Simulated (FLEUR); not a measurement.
# CuO (P4/mmm) in FLEUR: further runs, part 2 of 2

FLEUR MaX-R8.1 (later development tree). The steps go on from the part before.

## 3. Equation of state, PBEsol, 10.54 Å³/atom (volume scaled by 0.94)

Changes to inp.xml since step 2:

```diff
@@ -6,3 +6,3 @@
    <calculationSetup>
-      <cutoffs Kmax="5.08" Gmax="15.7" GmaxXC="15.7" numbands="0"/>
+      <cutoffs Kmax="5.24" Gmax="16.2" GmaxXC="16.2" numbands="0"/>
       <scfLoop itmax="60" minDistance="0.00001" maxIterBroyd="15" imix="Anderson" alpha="0.05" precondParam="0.0" spinf="2.0" sdNocoIR="T"/>
@@ -24,3 +24,3 @@
       <xi:include xmlns:xi="http://www.w3.org/2001/XInclude" href="sym.xml"> </xi:include>
-      <bulkLattice scale="1.0">
+      <bulkLattice scale="0.9795861087">
          <bravaisMatrix>
@@ -34,3 +34,3 @@
       <species name="Copper (Cu)" element="Cu" atomicNumber="29">
-         <mtSphere radius="1.93" gridPoints="639" logIncrement="0.019"/>
+         <mtSphere radius="1.87" gridPoints="639" logIncrement="0.019"/>
          <atomicCutoffs lmax="8" lnonsphr="8"/>
@@ -49,3 +49,3 @@
       <species name="Oxygen (O)" element="O" atomicNumber="8">
-         <mtSphere radius="1.47" gridPoints="487" logIncrement="0.022"/>
+         <mtSphere radius="1.43" gridPoints="487" logIncrement="0.022"/>
          <atomicCutoffs lmax="8" lnonsphr="8"/>
```

Potentials or basis: all-electron, FLAPW.

The run is started by

```
$ inpgen -f crystal.txt -profile fastHighL
$ # inp.xml edited to the form shown
$ fleur_MPI
```

The program printed:

```text
Welcome to FLEUR        (www.flapw.de)
      MaX-Release 8.1          (www.max-centre.eu)

 ========== k-point set info ==========
 Selected k-point list: default-1
 k-point list type: mesh
 7 x 7 x 7
 Number of k points: 40

 ------------Calculation Setup---------------------------
 Number of MPI-tasks      :            1
 Number of PE/node        :            1
 Number of OMP-threads    :            1
 Most efficient MPI parallelization for:
           1           2           4           5           8          10          20          40
 Additional eigenvalue parallelization possible
 Number of basis functions:         1266
 Approximate size of matrices (H+S) per k-point:         0.024 GB
 --------------------------------------------------------
 Iteration:     1   Distance:      47.58881830 me/bohr^3
 Iteration:     2   Distance:      36.31504167 me/bohr^3
 Iteration:     3   Distance:      15.25338548 me/bohr^3
 Iteration:     4   Distance:      13.50262822 me/bohr^3
 Iteration:     5   Distance:       6.71174322 me/bohr^3
 Iteration:     6   Distance:       5.01740795 me/bohr^3
 Iteration:     7   Distance:       3.42202960 me/bohr^3
 Iteration:     8   Distance:       1.69799532 me/bohr^3
 Iteration:     9   Distance:       1.44843708 me/bohr^3
 Iteration:    10   Distance:       0.70699626 me/bohr^3
[... 6 lines left out ...]
 Iteration:    17   Distance:       0.00924698 me/bohr^3
 Iteration:    18   Distance:       0.00538148 me/bohr^3
 Iteration:    19   Distance:       0.00153508 me/bohr^3
 Iteration:    20   Distance:       0.00103576 me/bohr^3
 Iteration:    21   Distance:       0.00029586 me/bohr^3
 Iteration:    22   Distance:       0.00022115 me/bohr^3
 Iteration:    23   Distance:       0.00007296 me/bohr^3
 Iteration:    24   Distance:       0.00001903 me/bohr^3
 Iteration:    25   Distance:       0.00001966 me/bohr^3
 Iteration:    26   Distance:       0.00000221 me/bohr^3

 ********************************************************************
 Run finished successfully
 Stop message:
   all done
 ********************************************************************
```

out.xml (last iteration):

```text
<iteration numberForCurrentRun="   26" overallNumber="   26">
         <energyParameters units="Htr">
            <atomicEP atomType="1" spin="1" branch="4s" branchLowest="-3.85" branchHighest="2.91" value="-0.0020217320"/>
            <atomicEP atomType="1" spin="1" branch="4p" branchLowest="-2.26" branchHighest="3.68" value="0.1345199734"/>
            <atomicEP atomType="1" spin="1" branch="3d" branchLowest="-9.99" branchHighest="0.36" value="0.1347760065"/>
            <atomicEP atomType="1" spin="1" branch="4f" branchLowest="-9.99" branchHighest="4.96" value="0.4526363165"/>
[... 177 lines left out ...]
            </atomTypeDependentContributions>
            <tkbTimesEntropy value="0.0010272833"/>
            <freeEnergy value="-5185.9781081677"/>
            <extrapolationTo0K value="-5185.9775945261"/>
         </totalEnergy>
         <densityConvergence units="me/bohr^3">
            <chargeDensity spin="1" distance="0.0000022127"/>
         </densityConvergence>
      </iteration>
```

Run time: 15 min. Hardware: 1 thread of Arm Neoverse V1, shared host; peak memory 0.13 GiB.

What came out:

| Quantity | Value |
| --- | --- |
| Free energy | -141117.6534 eV |
| Band gap on the k mesh | none (metal or under the smearing width) |
| Valence electrons inside the program's atomic spheres | Cu 17.00, 16.98; O 4.59, 4.54 (radii Cu 1.87, O 1.43 bohr) |

Caveat: an odd number of electrons without spin polarisation forces a metal; a magnetic or distorted state may lie lower; the run has no spin polarisation; semilocal functionals often make such compounds metallic where correlation or magnetic order opens a gap, which also shifts bond lengths.

## 4. Equation of state, PBEsol, 10.77 Å³/atom (volume scaled by 0.96)

Changes to inp.xml since step 3:

```diff
@@ -24,3 +24,3 @@
       <xi:include xmlns:xi="http://www.w3.org/2001/XInclude" href="sym.xml"> </xi:include>
-      <bulkLattice scale="0.9795861087">
+      <bulkLattice scale="0.9864848297">
          <bravaisMatrix>
```

The run is started by

```
$ inpgen -f crystal.txt -profile fastHighL
$ # inp.xml edited to the form shown
$ fleur_MPI
```

Wall time 15 min (1 thread of Arm Neoverse V1, shared host); peak memory 0.13 GiB.

The run converged. Its results:

```yaml
Free_energy: -141117.6736 eV
Band_gap_on_the_k_mesh: none (metal or under the smearing width)
Valence_electrons_inside_the_program's_atomic_spheres: Cu 16.99, 16.97; O 4.57, 4.53 (radii Cu 1.87, O 1.43 bohr)
```

Caveat: an odd number of electrons without spin polarisation forces a metal; a magnetic or distorted state may lie lower; the run has no spin polarisation; semilocal functionals often make such compounds metallic where correlation or magnetic order opens a gap, which also shifts bond lengths.

## 5. Equation of state, PBEsol, 11.22 Å³/atom

Changes to inp.xml since step 4:

```diff
@@ -24,3 +24,3 @@
       <xi:include xmlns:xi="http://www.w3.org/2001/XInclude" href="sym.xml"> </xi:include>
-      <bulkLattice scale="0.9864848297">
+      <bulkLattice scale="1.0000000000">
          <bravaisMatrix>
```

The run is started by

```
$ inpgen -f crystal.txt -profile fastHighL
$ # inp.xml edited to the form shown
$ fleur_MPI
```

Wall time 17 min (1 thread of Arm Neoverse V1, shared host); peak memory 0.14 GiB.

Results (log left out):

* Free energy: -141117.6299 eV
* Band gap on the k mesh: none (metal or under the smearing width)
* Valence electrons inside the program's atomic spheres: Cu 16.97, 16.94; O 4.55, 4.51 (radii Cu 1.87, O 1.43 bohr)

Caveat: an odd number of electrons without spin polarisation forces a metal; a magnetic or distorted state may lie lower; the run has no spin polarisation; semilocal functionals often make such compounds metallic where correlation or magnetic order opens a gap, which also shifts bond lengths.

## 6. Equation of state, PBEsol, 11.67 Å³/atom (volume scaled by 1.04)

Changes to inp.xml since step 5:

```diff
@@ -24,3 +24,3 @@
       <xi:include xmlns:xi="http://www.w3.org/2001/XInclude" href="sym.xml"> </xi:include>
-      <bulkLattice scale="1.0000000000">
+      <bulkLattice scale="1.0131594038">
          <bravaisMatrix>
```

Potentials or basis: all-electron, FLAPW.

The run is started by

```
$ inpgen -f crystal.txt -profile fastHighL
$ # inp.xml edited to the form shown
$ fleur_MPI
```

It took 19 min on 1 thread of Arm Neoverse V1, shared host; peak memory 0.15 GiB.

Results (log left out):

```
Free energy                                           : -141117.4945 eV
Band gap on the k mesh                                : none (metal or under the smearing width)
Valence electrons inside the program's atomic spheres : Cu 16.96, 16.92; O 4.53, 4.49 (radii Cu 1.87, O 1.43 bohr)
```

Caveat: an odd number of electrons without spin polarisation forces a metal; a magnetic or distorted state may lie lower; the run has no spin polarisation; semilocal functionals often make such compounds metallic where correlation or magnetic order opens a gap, which also shifts bond lengths.

## 7. Equation of state, PBEsol, 11.89 Å³/atom (volume scaled by 1.06)

Changes to inp.xml since step 6:

```diff
@@ -24,3 +24,3 @@
       <xi:include xmlns:xi="http://www.w3.org/2001/XInclude" href="sym.xml"> </xi:include>
-      <bulkLattice scale="1.0131594038">
+      <bulkLattice scale="1.0196128224">
          <bravaisMatrix>
```

The run is started by

```
$ inpgen -f crystal.txt -profile fastHighL
$ # inp.xml edited to the form shown
$ fleur_MPI
```

Wall time 19 min (1 thread of Arm Neoverse V1, shared host); peak memory 0.15 GiB.

The run converged. Its results:

```yaml
Free_energy: -141117.3982 eV
Band_gap_on_the_k_mesh: none (metal or under the smearing width)
Valence_electrons_inside_the_program's_atomic_spheres: Cu 16.95, 16.91; O 4.52, 4.48 (radii Cu 1.87, O 1.43 bohr)
```

Caveat: an odd number of electrons without spin polarisation forces a metal; a magnetic or distorted state may lie lower; the run has no spin polarisation; semilocal functionals often make such compounds metallic where correlation or magnetic order opens a gap, which also shifts bond lengths.

## 8. Equation of state, PBEsol

No new run: the results of the series are fitted here.

Results:

```
Equilibrium volume                        : 10.81 Å³/atom
Bulk modulus at fixed shape and positions : 163 GPa
Pressure derivative of the bulk modulus   : 4.6 (rough: it moves with the points fitted)
```

Energy against volume, from the lowest point:
| volume (Å³/atom) | energy (meV/atom) |
| --- | --- |
| 10.545 | 3.37 |
| 10.769 | 0.00 |
| 11.218 | 7.29 |
| 11.667 | 29.85 |
| 11.891 | 45.91 |

Caveat: the cell was scaled at fixed shape and fractional positions, which overstates the stiffness of a crystal with free parameters, most of all of layers and chains; the run has no spin polarisation.
